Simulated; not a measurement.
# Te2W (001): surface energy and levels, part 2 of 2

The task, for Te2W: compute energy, relaxation and work function or band edges of the (001) face.

DFT PBE+D3(BJ), scalar-relativistic, plane waves, PAW. The steps go on from the part before.

## Step 5: All atoms of the slab relaxed

input.yaml

```yaml
crystal:
  lattice:
    - [3.4998763917, 0.0, 0.0]
    - [-1.7499381958, 3.0309818653, 0.0]
    - [0.0, 0.0, 32.3943686307]
  atoms:
    - { symbol: Te, position: [0.6666666667, 0.3333333333, 0.2315217217] }
    - { symbol: W, position: [0.3333333333, 0.6666666667, 0.2878765486] }
    - { symbol: Te, position: [0.6666666667, 0.3333333333, 0.3442313755] }
    - { symbol: Te, position: [0.3333333333, 0.6666666667, 0.4436451731] }
    - { symbol: W, position: [0.6666666667, 0.3333333333, 0.5] }
    - { symbol: Te, position: [0.3333333333, 0.6666666667, 0.5563548269] }
    - { symbol: Te, position: [0.6666666667, 0.3333333333, 0.6557686245] }
    - { symbol: W, position: [0.3333333333, 0.6666666667, 0.7121234514] }
    - { symbol: Te, position: [0.6666666667, 0.3333333333, 0.7684782783] }
basis:
  ecutwfc: 420
kpoints:
  mp_grid: { grid: [9, 9, 1] }
hamiltonian:
  xc: pbe
  dispersion: d3bj
scf:
  occupations: { method: gaussian, width: 0.05 }
output:
  forces: true
  eigenvalues: true
  write_density: true
  write_potential: true
  elf: true
  volumetric_format: npy
relax:
  adjacent_minimum: "off"
  f_tol: 0.02
  max_steps: 60
efield:
  axis: 3
  dipole_correction: true
```

The run is started by

```console
$ dft run input.yaml --threads 1 --pin off --max-ram 2560MiB --backend cpu --events-out ev --progress --plain --runs-dir out
```

What it wrote:

```text
Warning: RAYON_NUM_THREADS=1 ignored (pool sized by the plan → 1); use --threads N
Engine: dft, aarch64-unknown-linux-gnu
Pseudopotentials: kind: paw
Pseudopotential: Te, paw, valence charge 16, recommended cutoff 420 eV (normal), Te.paw
Pseudopotential: W, paw, valence charge 14, recommended cutoff 420 eV (normal), W.paw
Functional definition: PBE
  parameter kappa = 0.804
  parameter beta = 0.06672455060314922
  exchange = pbe_x(kappa = kappa, mu = beta*pi^2/3)
  correlation = pbe_c(beta = beta)
Crystal: 9 atoms, lattice volume = 343.641 Å³
Basis set: ecut = 420 eV, 6715 PW (Γ), exchange–correlation on 48×48×450 points (8 copies of the dense FFT grid, shifted against one another)
Bands: 83, of which v1, the nominal top of the filled ones, is band 69 counted from 1 (68 counted from 0)
Symmetry: 6 space group operations
k-points: 12 of 81 (time reversal used)
Non-local potential: Te, projectors of the file, l = 0: 2, l = 1: 2, l = 2: 2, l = 3: 2
Non-local potential: W, projectors of the file, l = 0: 3, l = 1: 2, l = 2: 2, l = 3: 1
PAW form: soft (Blöchl's): semilocal exchange-correlation on the pseudo side does not see the compensation charge
PAW one-centre angular grid: Te, 590 points (default); XC on 64 Gauss nodes
PAW one-centre angular grid: W, 590 points (default); XC on 64 Gauss nodes
Initial density: superposition of atomic densities (neutral atoms: chi_scale 0, normalization atom), corrected by the library's trained network
Initial wavefunctions: pseudopotential atomic-orbital guess
Functional: x = pbe(κ = 0.804, μ = 0.2195149727645171), c = pbe(β = 0.06672455060314922)
SCF iter   1: F=—  HF=-73039.069135 eV  |F-HF|=—  |Δ(HF+E_count)|=         —  Δρ=3.43e-3  dr2=5.94e-2  ethr=1.77e-3  p=0.000 e·Å  D=1.15e-14 V/Å  ΔV_dip=-0.00 eV  dr2_dipole=1.26e-7  V_vac-E_F(+/−)=4.09/4.09 eV  ⟨swp⟩=8.8  Hψ=4209  notcnv=0  defer=2
efield: sawtooth ramp at fractional position 0.9500 (placed from the atoms, in the widest stretch of the axis that holds none; the zero of the levels goes with the place), width 0.1000; the density the first Hamiltonian is built on has a dipole p = 0.000 e·Å; the dipole correction subtracts the counter field D = 1.15e-14 V/Å, which shifts the + side's vacuum level by -0.00 eV against the − side's; the planar-averaged density in the ramp window peaks in size at 7.5e-5 e/Å³
preconditioner: auto → Resta (q_TF=auto, 2.343 Å⁻¹)  ε∞=4.8  [insulator: Δε(μ)=0.959 eV  Ē_g=7.545 eV  σ=0.050 eV  W_gap=1.00  n_scr=90 (ndim 8)  ℏωp=14.7 eV  f_vac=0.360  D(μ)=0.00/eV (n_scr^D=0)  ε∞_Penn≈4.8  vacuum switching on, ρ_ref=4.1e-3 e/Å³]
SCF iter   2: F=—  HF=-73039.077038 eV  |F-HF|=—  |Δ(HF+E_count)|=   7.90e-3  Δρ=1.96e-3  dr2=2.28e-2  ethr=4.30e-5  p=0.000 e·Å  D=3.70e-5 V/Å  ΔV_dip=-0.00 eV  dr2_dipole=2.96e-7  V_vac-E_F(+/−)=4.22/4.22 eV  ⟨swp⟩=2.0  Hψ=1562  notcnv=0  defer=58
SCF iter   3: F=—  HF=-73039.079611 eV  |F-HF|=—  |Δ(HF+E_count)|=   2.57e-3  Δρ=1.27e-3  dr2=3.96e-3  ethr=1.65e-5  p=-0.000 e·Å  D=-1.00e-5 V/Å  ΔV_dip=0.00 eV  dr2_dipole=3.47e-8  V_vac-E_F(+/−)=4.12/4.12 eV  ⟨swp⟩=2.0  Hψ=1149  notcnv=0  defer=58
SCF iter   4: F=—  HF=-73039.082253 eV  |F-HF|=—  |Δ(HF+E_count)|=   2.64e-3  Δρ=4.94e-4  dr2=1.18e-3  ethr=2.87e-6  p=0.000 e·Å  D=2.21e-5 V/Å  ΔV_dip=-0.00 eV  dr2_dipole=1.64e-7  V_vac-E_F(+/−)=4.09/4.09 eV  ⟨swp⟩=2.0  Hψ=1208  notcnv=0  defer=59
SCF iter   5: F=—  HF=-73039.082567 eV  |F-HF|=—  |Δ(HF+E_count)|=   3.15e-4  Δρ=9.89e-5  dr2=6.66e-5  ethr=8.58e-7  p=-0.000 e·Å  D=-8.26e-6 V/Å  ΔV_dip=0.00 eV  dr2_dipole=1.43e-8  V_vac-E_F(+/−)=4.08/4.08 eV  ⟨swp⟩=2.0  Hψ=1206  notcnv=0  defer=63
SCF iter   6: F=—  HF=-73039.082594 eV  |F-HF|=—  |Δ(HF+E_count)|=   2.66e-5  Δρ=4.21e-5  dr2=1.62e-5  ethr=4.83e-8  p=0.000 e·Å  D=1.45e-5 V/Å  ΔV_dip=-0.00 eV  dr2_dipole=6.00e-8  V_vac-E_F(+/−)=4.07/4.07 eV  ⟨swp⟩=2.0  Hψ=1255  notcnv=0  defer=64
iter 7 did not close the SCF: its close was put off until two iterations running show no level that it waits for move by more than its bar (scf_convergence_deferred on its scf_iter line)
SCF iter   7: F=-73039.082597 eV  HF=-73039.082598 eV  |F-HF|=8.25e-7  |Δ(HF+E_count)|=   3.64e-6  Δρ=1.41e-5  dr2=1.77e-6  ethr=7.25e-9  p=-0.000 e·Å  D=-3.20e-5 V/Å  ΔV_dip=0.00 eV  dr2_dipole=2.70e-7  V_vac-E_F(+/−)=4.07/4.06 eV  ⟨swp⟩=20.8  Hψ=9409  notcnv=0
SCF iter   8: F=-73039.082596 eV  HF=-73039.082598 eV  |F-HF|=2.12e-6  |Δ(HF+E_count)|=   2.67e-7  Δρ=9.16e-6  dr2=1.68e-6  ethr=1.29e-9  p=0.000 e·Å  D=5.40e-5 V/Å  ΔV_dip=-0.00 eV  dr2_dipole=7.52e-7  V_vac-E_F(+/−)=4.06/4.06 eV  ⟨swp⟩=11.2  Hψ=7622  notcnv=0
SCF 1 converged in 8 iterations: F = -73039.082596 eV  dr2 = 1.68e-6
relax step   1: F+E_penalty+E_count = -73039.08259580 eV  Δ(F+E_penalty+E_count) = +0.000e0 eV  max|allowed force component| = 2.982e-2 eV/Å  Δτ_max = 0.0000 Å  (8 SCF iters, dr2 threshold 1.00e-5 eV, accepted)
[... 12 lines left out ...]
relax step   2: F+E_penalty+E_count = -73039.08206258 eV  Δ(F+E_penalty+E_count) = +5.332e-4 eV  max|allowed force component| = 8.323e-2 eV/Å  Δτ_max = 0.0073 Å  (6 SCF iters, rejected (line search))
[... 9 lines left out ...]
relax step   3: F+E_penalty+E_count = -73039.08267057 eV  Δ(F+E_penalty+E_count) = -7.477e-5 eV  max|allowed force component| = 1.630e-3 eV/Å  Δτ_max = 0.0036 Å  (6 SCF iters, accepted)
WARN: The output density's exchange-correlation potential varies sharply where the density is thin. Do not read a vacuum level from v_tot or v_xc, or from such a field of the output density. On a cell that repeats whose density bears no net charge and no dipole along the vacuum's axis use v_es (v_loc + v_h of the components); under efield.dipole_correction with no amplitude use v_es + v_field, which holds any external_charges[].barrier, or the levels of the report's work_function block, which leave it out; under a non-zero efield.amplitude the vacuum is tilted and has no level; on a cell that repeats and bears such a dipole with no correction it is tilted too, and efield.dipole_correction with no amplitude gives each side of its ramp a level where efield: is served; in a cell that repeats whose density bears a net charge (total_charge, or a fill off its count) it is curved and has none; of a slab under crystal.periodic whose density bears no net charge use v_es, which has a level on each side, short of where the two are joined; of another it falls or rises all the way out and has none; of a slab beside external_charges read slab_vacuum_level instead, which it has where they leave it neutral. The grid or the basis barely resolves most such structure, and the values can differ between equally converged runs; as a rule a tighter scf.convergence.dr2_threshold does not remove it. Where the density itself ripples (under the LDA too) a higher basis.ecutwfc lessens it. The files hold the spikes' plane waves up to the density's cutoff. Files: v_tot_of_output_density and the like, and their columns of v_z.tsv (output.write_potential); v_xc_of_output_density and the like, and their columns of v_comp_z.tsv (output.write_potential_components). Measured: with its Gaussian average of σ = 0.25 Å subtracted twice, the exchange-correlation potential is over 0.1 eV at 46 of the grid points where the equally averaged density (valence and model cores) is under 1e-3 e/Å³, and 0.264 eV at the most among them, at an averaged density of 1.5e-8 e/Å³. See output.write_potential in the manual, Limitations
SCF converged after 6 iterations
Free energy (F): -73039.082671 eV
Harris-Foulkes:  -73039.082671 eV  (|F-HF|=6.98e-10)
Internal energy: -73039.082671 eV  (E = F + TS)
E sigma→0 (E₀):  -73039.082671 eV
Fermi energy:    7.387080 eV
Dipole field:    D = -0.000007 V/Å  (p = -0.000014 e·Å, saw-weighted, corrected)
Work function:   Φ+ = 4.0621 eV   Φ− = 4.0618 eV
Levels:          The Fermi level and band energies are counted from a zero that moves with the ramp; work functions are not
--- Per-component energies (eV) ---
  E_band       = -2637.859446
  E_kinetic    = 2442.079286
  E_local      = -134000.974333  (includes V_loc(G=0)·N_el)
  E_nonlocal   = -1854.841875
  E_hartree    = 67390.661771
  E_xc         = -1548.923604
  E_vxc        = -1344.814695  (∫ρ·V_xc dr)
  E_paw        = -53665.465598  (= ΣΔE_a)
  E_vpaw       = -2660.619408  (= ΣTr[D̂ρ^β])
  E_aug_tail   = -0.001192  (compensation charges beyond the density's cutoff)
  E_efield     = 0.000000  (sawtooth field / dipole correction)
  E_vefield    = -0.000000  (∫n·V_field dr)
  E_ewald      = 48202.829528
  E_disp       = -4.446652  (pairwise vdW)
  E_smearing   = -0.000000  (= −TS)
  E_closure    = 0.000000  (closes the sum)
  Σ components = -73039.082671   (vs F -73039.082671, Δ=0.00e0)
--- Forces (eV/Å), atoms counted from 1 ---
  atom   1  Te     0.00000000    -0.00000000     0.00081730
  atom   2  W     -0.00000000     0.00000000    -0.00001469
  atom   3  Te     0.00000000    -0.00000000     0.00008866
  atom   4  Te     0.00000000     0.00000000    -0.00133628
  atom   5  W      0.00000000     0.00000000    -0.00021473
  atom   6  Te    -0.00000000     0.00000000     0.00163065
  atom   7  Te     0.00000000     0.00000000    -0.00011235
  atom   8  W     -0.00000000    -0.00000000    -0.00028908
  atom   9  Te     0.00000000     0.00000000    -0.00056715
  max |Σ_I F_I| component: 2.32e-6 eV/Å
--- Band table (eV; the first three rows and the last of 12) ---
  k-point 0: bands = ["-67.0217", "-67.0192", "-67.0191", "-31.3022", "-31.3009", "-31.3009", "-31.2562", "-31.2562", "-31.2504", "-31.2504", "-31.2504", "-31.2504", "-29.8655", "-29.8655", "-29.8536", "-29.8536", "-29.8497", "-29.8497", "-29.8496", "-29.8496", "-29.8295", "-29.8295", "-29.8295", "-29.8295", "-29.8097", "-29.8097", "-29.8034", "-29.7957", "-29.7957", "-29.7953", "-29.7927", "-29.7927", "-29.7924", "-29.7924", "-29.7886", "-29.7885", "-29.7639", "-29.7639", "-29.7639", "-29.7639", "-29.7582", "-29.7581", "-6.5581", "-6.4157", "-6.2777", "-5.4808", "-5.2294", "-5.0328", "0.4462", "0.9550", "1.5295", "3.7606", "4.6251", "5.0376", "5.0376", "5.0600", "5.0600", "5.0633", "5.0633", "5.5691", "5.9410", "5.9526", "5.9526", "5.9834", "5.9834", "5.9970", "5.9970", "6.7457", "6.8882", "9.9021", "9.9021", "9.9524", "9.9524", "10.0371", "10.0371", "10.1588", "10.1588", "10.2835", "10.2835", "10.3722", "10.3722", "10.8004", "10.9153"]
[... 3 lines left out ...]
--- Relaxed structure (3 steps of the walk, 2 accepted, 0 SCFs on fresh bases) ---
  F+E_penalty+E_count = -73039.08267057 eV   max|allowed force component| = 1.630e-3 eV/Å
  atoms:
    - { symbol: Te, position: [0.6666666666666666, 0.33333333333333326, 0.23141217270203823] }
    - { symbol: W, position: [0.3333333333333333, 0.6666666666666666, 0.2877894924103424] }
    - { symbol: Te, position: [0.6666666666666666, 0.33333333333333326, 0.344213554094015] }
    - { symbol: Te, position: [0.3333333333333333, 0.6666666666666666, 0.4436400628574927] }
    - { symbol: W, position: [0.6666666666666666, 0.33333333333333326, 0.4999991197571168] }
    - { symbol: Te, position: [0.3333333333333333, 0.6666666666666666, 0.5563575539062051] }
    - { symbol: Te, position: [0.6666666666666666, 0.33333333333333326, 0.6557876237708995] }
    - { symbol: W, position: [0.3333333333333333, 0.6666666666666666, 0.712211851589956] }
    - { symbol: Te, position: [0.6666666666666666, 0.33333333333333326, 0.7685885689119344] }
```

Wall time 2.3 min (1 thread of Arm Neoverse V1, shared host); peak memory 0.65 GiB.

Step by step:

| step | E - E(step 1) (eV/cell) | largest force component (eV/Å) |
| --- | --- | --- |
| 1 | 0.0000 | 0.0298 |
| 2 | 0.0005 | 0.0832 |
| 3 | -0.0001 | 0.0016 |

Step 1 is the start. Step 2 was tried and not accepted.

Read from this run: gap on the mesh 0.97 eV; ionisation potential 4.54 eV; electron affinity 3.58 eV.

Plane-averaged electrostatic potential energy of an electron across the slab, counted from the valence-band top:

(z (Å), V (eV)): (1.73, 4.54), (2.30, 4.54), (2.88, 4.54), (3.46, 4.54), (4.03, 4.54), (4.61, 4.52), (5.18, 4.44), (5.76, 4.02), (6.33, 1.93), (7.20, -1.85), (7.77, -1.93), (8.35, -5.14), (8.93, -10.86), (9.50, -13.28), (10.08, -5.87), (10.65, -4.31), (11.23, -0.10), (11.81, -3.51), (12.38, 2.22), (12.96, 2.92), (13.53, -1.92), (14.11, -1.52), (14.69, -2.37), (15.26, -5.16), (15.84, -11.38), (16.70, -9.29), (17.28, -5.27), (17.85, -0.80), (18.43, -2.89), (19.00, -0.02), (19.58, 3.14), (20.16, 1.18), (20.73, -3.52), (21.31, -0.09), (21.88, -5.14), (22.46, -7.64), (23.04, -13.94), (23.61, -8.71), (24.19, -5.24), (24.76, -0.48), (25.34, -3.13), (26.20, 2.79), (26.78, 4.19), (27.36, 4.47), (27.93, 4.53), (28.51, 4.54), (29.08, 4.54), (29.66, 4.54), (30.23, 4.54), (30.81, 4.54)

Density in a lattice plane of the grid's cell (edges 3.50 and 32.39 Å, at 0.333 of the third edge), which holds Te and W.

Ten even steps from ' ' (0.00 e/Å³) to '@' (14.91 e/Å³):
```
            
            
            
            
        ::  
            
      ::@@::
            
            
      ::::::
            
            
      ::@@::
            
        ::  
            
            
            
            
            
```
Columns run along the first of these edges and rows up along the second, over one cell in 6 and 20 even steps from the bottom left corner. Atoms in the plane (fractional): Te at (0.67, 0.23), Te at (0.67, 0.34), W at (0.67, 0.50), Te at (0.67, 0.66), Te at (0.67, 0.77).

ELF in the same plane.

Values, 12 rows by 6 columns:
```
0.00 0.00 0.00 0.00 0.00 0.00
0.11 0.01 0.11 0.56 0.71 0.56
0.59 0.25 0.59 0.41 0.20 0.42
0.57 0.27 0.57 0.30 0.02 0.30
0.53 0.68 0.53 0.11 0.03 0.11
0.19 0.38 0.19 0.73 0.00 0.73
0.53 0.68 0.53 0.11 0.03 0.11
0.57 0.27 0.57 0.30 0.02 0.30
0.59 0.25 0.59 0.41 0.20 0.42
0.11 0.01 0.11 0.56 0.71 0.56
0.00 0.00 0.00 0.00 0.00 0.00
0.00 0.00 0.00 0.00 0.00 0.00
```
Columns run along the first of these edges and rows up along the second, over one cell in 6 and 12 even steps from the bottom left corner. Atoms in the plane (fractional): Te at (0.67, 0.23), Te at (0.67, 0.34), W at (0.67, 0.50), Te at (0.67, 0.66), Te at (0.67, 0.77).

Both are smooth fields of the valence electrons: close to the nuclei they are not physical.

Outside the cores ELF peaks at 0.87 beside Te, off the lines to its neighbours, 1.5 Å from Te; 0.67 on the Te–W line, 1.2 Å from Te.

## Step 6: What the (001) slab gives

γ = (E_slab − N E_bulk) / (2A); here N = 9 and A = 10.61 Å².

|  | as cut | relaxed |
| --- | --- | --- |
| surface energy, mean of both faces | 0.32 J/m² | 0.32 J/m² |
| gap of the slab on the mesh | 0.97 eV | 0.97 eV |
| dipole along +c (e·Å/cell) | 0.000 | 0.000 |

How the layers moved (bottom to top):

| plane | atoms | spacing to the next, as cut (Å) | relaxed (Å) | change (%) | rumpling (Å) |
| --- | --- | --- | --- | --- | --- |
| 1 | Te | 1.826 | 1.826 | 0.0 | 0.000 |
| 2 | W | 1.826 | 1.828 | +0.1 | 0.000 |
| 3 | Te | 3.220 | 3.221 | 0.0 | 0.000 |
| 4 | Te | 1.826 | 1.826 | 0.0 | 0.000 |
| 5 | W | 1.826 | 1.826 | 0.0 | 0.000 |
| 6 | Te | 3.220 | 3.221 | 0.0 | 0.000 |
| 7 | Te | 1.826 | 1.828 | +0.1 | 0.000 |
| 8 | W | 1.826 | 1.826 | 0.0 | 0.000 |
| 9 | Te |  |  |  | 0.000 |

## Step 7: Outcome

The summary covers parts 1 to 2.

```
                                 quantity      value
surface energy, (001), cut with Te on top  0.32 J/m²
```

**Reading.** On (001) the top spacing stays within 0.3 %, and relaxation gains 0.000 J/m² a face. Spin-orbit coupling is left out, which matters for the bands of Te, W.
